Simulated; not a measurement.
A relaxation computed with an electronic-structure code, from input to last step.

```yaml
crystal:
  lattice:
    - [3.6603578322, 0.0, 0.0]
    - [0.0, 4.0887524747, 0.0]
    - [0.0, 0.0, 8.7093819257]
  atoms:
    - { symbol: In, position: [0.5, 0.5, 0.8841197554] }
    - { symbol: In, position: [0.0, 0.0, 0.1158802446] }
    - { symbol: Br, position: [0.0, 0.5, 0.65862309] }
    - { symbol: Br, position: [0.5, 0.0, 0.34137691] }
    - { symbol: O, position: [0.0, 0.5, 0.0377666757] }
    - { symbol: O, position: [0.5, 0.0, 0.9622333243] }
basis:
  ecutwfc: 420
kpoints:
  mp_grid: { grid: [8, 8, 4] }
hamiltonian:
  xc: lda
scf:
  occupations: { method: gaussian, width: 0.02 }
output:
  forces: true
  stress: true
  eigenvalues: true
relax:
  adjacent_minimum: "off"
  f_tol: 0.005
  max_steps: 50
  cell: { stress_tol: 0.05 }
```

```bash
dft run input.yaml --threads 1 --pin off --max-ram 2560MiB --backend cpu --events-out ev --progress --plain --runs-dir out
```

Computed with an electronic-structure code, DFT LDA, scalar-relativistic, plane waves, PAW.

Of 8 frames 8 are shown, positions in Å and forces in eV/Å; the SCF threshold varies from step to step. Steps run on the plane waves of an earlier cell, with a Pulay correction in the pressure. The basis is chosen afresh for the last frame, the zero of the energies, and at times for earlier ones too; energy and pressure step there, also at an unchanged geometry. The mark taken_back stands on steps that the optimiser undid.

```xyz
6
Lattice="3.6604 0.0000 0.0000 0.0000 4.0888 0.0000 0.0000 0.0000 8.7094" Properties=species:S:1:pos:R:3:forces:R:3 pbc="T T T" step=1 free_energy_over_end_meV_per_atom=16.00 pressure_GPa=-4.26
In    1.8302    2.0444    7.7001    0.0000    0.0000    0.2845
In    0.0000    0.0000    1.0092    0.0000    0.0000   -0.2845
Br    0.0000    2.0444    5.7362    0.0000    0.0000    0.3312
Br    1.8302    0.0000    2.9732    0.0000    0.0000   -0.3312
O     0.0000    2.0444    0.3289    0.0000    0.0000   -0.1623
O     1.8302    0.0000    8.3805    0.0000    0.0000    0.1623
6
Lattice="3.5679 0.0000 0.0000 0.0000 4.0208 0.0000 0.0000 0.0000 8.5127" Properties=species:S:1:pos:R:3:forces:R:3 pbc="T T T" step=2 free_energy_over_end_meV_per_atom=-0.62 pressure_GPa=1.14
In    1.7840    2.0104    7.5191    0.0000    0.0000    0.1475
In    0.0000    0.0000    0.9936    0.0000    0.0000   -0.1475
Br    0.0000    2.0104    5.6007    0.0000    0.0000   -0.2303
Br    1.7840    0.0000    2.9119    0.0000    0.0000    0.2303
O     0.0000    2.0104    0.3220    0.0000    0.0000    0.0247
O     1.7840    0.0000    8.1907    0.0000    0.0000   -0.0247
6
Lattice="3.5896 0.0000 0.0000 0.0000 4.0281 0.0000 0.0000 0.0000 8.4907" Properties=species:S:1:pos:R:3:forces:R:3 pbc="T T T" step=3 free_energy_over_end_meV_per_atom=-1.88 pressure_GPa=-0.09
In    1.7948    2.0141    7.4986    0.0000    0.0000   -0.0062
In    0.0000    0.0000    0.9921    0.0000    0.0000    0.0062
Br    0.0000    2.0141    5.5559    0.0000    0.0000    0.0341
Br    1.7948    0.0000    2.9347    0.0000    0.0000   -0.0341
O     0.0000    2.0141    0.3202    0.0000    0.0000   -0.0171
O     1.7948    0.0000    8.1705    0.0000    0.0000    0.0171
6
Lattice="3.6018 0.0000 0.0000 0.0000 4.0279 0.0000 0.0000 0.0000 8.4865" Properties=species:S:1:pos:R:3:forces:R:3 pbc="T T T" step=4 free_energy_over_end_meV_per_atom=-1.75 pressure_GPa=-0.05 taken_back
In    1.8009    2.0140    7.4995    0.0000    0.0000   -0.0172
In    0.0000    0.0000    0.9870    0.0000    0.0000    0.0172
Br    0.0000    2.0140    5.5649    0.0000    0.0000   -0.0183
Br    1.8009    0.0000    2.9217    0.0000    0.0000    0.0183
O     0.0000    2.0140    0.3158    0.0000    0.0000    0.0043
O     1.8009    0.0000    8.1707    0.0000    0.0000   -0.0043
6
Lattice="3.5946 0.0000 0.0000 0.0000 4.0269 0.0000 0.0000 0.0000 8.4788" Properties=species:S:1:pos:R:3:forces:R:3 pbc="T T T" step=5 free_energy_over_end_meV_per_atom=-1.94 pressure_GPa=0.01
In    1.7973    2.0134    7.4888    0.0000    0.0000   -0.0032
In    0.0000    0.0000    0.9900    0.0000    0.0000    0.0032
Br    0.0000    2.0134    5.5512    0.0000    0.0000   -0.0002
Br    1.7973    0.0000    2.9276    0.0000    0.0000    0.0002
O     0.0000    2.0134    0.3175    0.0000    0.0000   -0.0016
O     1.7973    0.0000    8.1613    0.0000    0.0000    0.0016
6
Lattice="3.5946 0.0000 0.0000 0.0000 4.0269 0.0000 0.0000 0.0000 8.4788" Properties=species:S:1:pos:R:3:forces:R:3 pbc="T T T" step=6 free_energy_over_end_meV_per_atom=0.04 pressure_GPa=-0.12
In    1.7973    2.0134    7.4888    0.0000    0.0000   -0.0037
In    0.0000    0.0000    0.9900    0.0000    0.0000    0.0037
Br    0.0000    2.0134    5.5512    0.0000    0.0000   -0.0007
Br    1.7973    0.0000    2.9276    0.0000    0.0000    0.0007
O     0.0000    2.0134    0.3175    0.0000    0.0000   -0.0003
O     1.7973    0.0000    8.1613    0.0000    0.0000    0.0003
6
Lattice="3.5932 0.0000 0.0000 0.0000 4.0248 0.0000 0.0000 0.0000 8.4470" Properties=species:S:1:pos:R:3:forces:R:3 pbc="T T T" step=7 free_energy_over_end_meV_per_atom=-0.20 pressure_GPa=0.02
In    1.7966    2.0124    7.4568    0.0000    0.0000   -0.0032
In    0.0000    0.0000    0.9902    0.0000    0.0000    0.0032
Br    0.0000    2.0124    5.5200    0.0000    0.0000   -0.0004
Br    1.7966    0.0000    2.9270    0.0000    0.0000    0.0004
O     0.0000    2.0124    0.3171    0.0000    0.0000    0.0039
O     1.7966    0.0000    8.1299    0.0000    0.0000   -0.0039
6
Lattice="3.5932 0.0000 0.0000 0.0000 4.0248 0.0000 0.0000 0.0000 8.4470" Properties=species:S:1:pos:R:3:forces:R:3 pbc="T T T" step=8 free_energy_over_end_meV_per_atom=0.00 pressure_GPa=0.01
In    1.7966    2.0124    7.4568    0.0000    0.0000   -0.0033
In    0.0000    0.0000    0.9902    0.0000    0.0000    0.0033
Br    0.0000    2.0124    5.5200    0.0000    0.0000   -0.0004
Br    1.7966    0.0000    2.9270    0.0000    0.0000    0.0004
O     0.0000    2.0124    0.3171    0.0000    0.0000    0.0039
O     1.7966    0.0000    8.1299    0.0000    0.0000   -0.0039
```

Time: 3.2 min on 1 thread of Intel(R) Xeon(R) Platinum 8259CL CPU @ 2.50GHz (Skylake/Cascade Lake) (shared host), peak memory 0.58 GiB.

The cell holds layers, and where no dispersion correction was added their binding is poorly described.